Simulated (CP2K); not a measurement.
Runs of CP2K 2026.2 on TiAu. Symmetry: Pm-3m, No. 221, cubic system. Conventional cell: a = 3.254 Å, b = 3.254 Å, c = 3.254 Å, α = 90.00°, β = 90.00°, γ = 90.00°. Around Au (site symmetry m-3m) lie 8 Ti at 2.82 Å. Around Ti (site symmetry m-3m) lie 8 Au at 2.82 Å. Measurements of this composition are mostly on another form, of space group No. 51.

```csv
task,level,potentials or basis,smearing,EPS_DEFAULT,NGRIDS,CUTOFF of the grids,points a segment of the path (NPOINTS),bands added on the path,gap on the mesh (eV),pressure (GPa),V0 of scaled cells (Å³/atom),B0 (GPa)
equation of state,r2SCAN,"POTENTIAL_UZH Au GTH-SCAN-q11, Ti GTH-SCAN-q12; TZVP-MOLOPT-SCAN-GTH basis",fermi-dirac 0.05 eV,1.0E-10,5,675 Ry,-,-,-,-,17.18,162
equation of state,LDA,"GTH_POTENTIALS Au GTH-PADE-q11, Ti GTH-PADE-q12; TZVP-MOLOPT-PBE-GTH basis",fermi-dirac 0.05 eV,1.0E-9,5,500 Ry,-,-,-,-,(b),169
band structure,LDA,"GTH_POTENTIALS Au GTH-PADE-q11, Ti GTH-PADE-q12; TZVP-MOLOPT-PBE-GTH basis",fermi-dirac 0.1 eV,1.0E-10,5,500 Ry,8,4,none,(a),-,-
band structure,r2SCAN,"POTENTIAL_UZH Au GTH-SCAN-q11, Ti GTH-SCAN-q12; TZVP-MOLOPT-SCAN-GTH basis",fermi-dirac 0.05 eV,1.0E-9,4,675 Ry,6,2,none,-0.5,-,-
```

Alike in all rows: no spin polarisation; cell as given; k mesh 8 × 8 × 8.

Q: Fill in the values left out.

A: (a) -7.2; (b) 16.39.

Caveats: with these potentials and basis sets, volumes of gold and of layered tellurides can stand 1.5 % and more from those of plane-wave programs; the basis of atomic orbitals isn't converged, which shifts pressures, moduli and gaps.

A k mesh can miss the band edges, and the runs leave out spin-orbit coupling on Au.

A gap of «none» marks a metal or a gap under the smearing width.

Not every run made on this cell is shown here.

Wall time of the runs with 2 atoms in the input: LDA band structure, 72 s; r2SCAN band structure, 2.2 min; LDA equation of state, 8.9 min; r2SCAN equation of state, 18 min. They ran on one thread of Arm Neoverse V2. Each time covers all that its run computed. The hosts were shared with other jobs, which can slow a run.
